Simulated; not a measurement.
Crystal: TiClO.

```
Ti Cl O
1.0
     3.38000    0.00000    0.00000
     0.00000    3.79000    0.00000
     0.00000    0.00000    8.03000
Ti Cl O
2 2 2
Direct
  0.50000 0.00000 0.87800
  0.00000 0.50000 0.12200
  0.00000 0.00000 0.68000
  0.50000 0.50000 0.32000
  0.00000 0.00000 0.06500
  0.50000 0.50000 0.93500
```

Base run:

- Program: an electronic-structure code
- Functional: r2SCAN
- Potentials or basis: built-in PAW
- Cutoff: 500 eV (not typed: the program's choice for these potentials)
- k mesh: 8 × 7 × 4
- Occupations: fermi-dirac, width 0.05 eV
- Spin: no spin polarisation
- Hubbard terms: Ti d U = 1 eV

Its results: band gap on the k mesh none (metal or under the smearing width); pressure 0.9 GPa; largest force 1.467 eV/Å.

The run is repeated on the same cell with these changes: hubbard terms from Ti d U = 1 eV to Ti d U = 3 eV. What comes out?

Band gap on the k mesh none (metal or under the smearing width); pressure 3.0 GPa; largest force 1.563 eV/Å.

Caveats: the cell's inner coordinates are idealised or old, which leaves forces on the atoms; U without spin polarisation on a metal has little footing; the PAW data sets come from PBE, with cores solved anew for the run's functional, which leaves a small shift of forces and pressure.

Run times: of two timed runs behind this (r2SCAN+U band structure; inputs of 6 atoms), the shorter took 46 s of wall time and the longer 47 s, on 2 threads of Arm Neoverse V1. Launch command: `dft run input.yaml --threads 2 --pin off --max-ram 5632MiB --backend cpu --events-out ev --progress --plain --runs-dir out`. The hosts were shared, and the program was a development build.
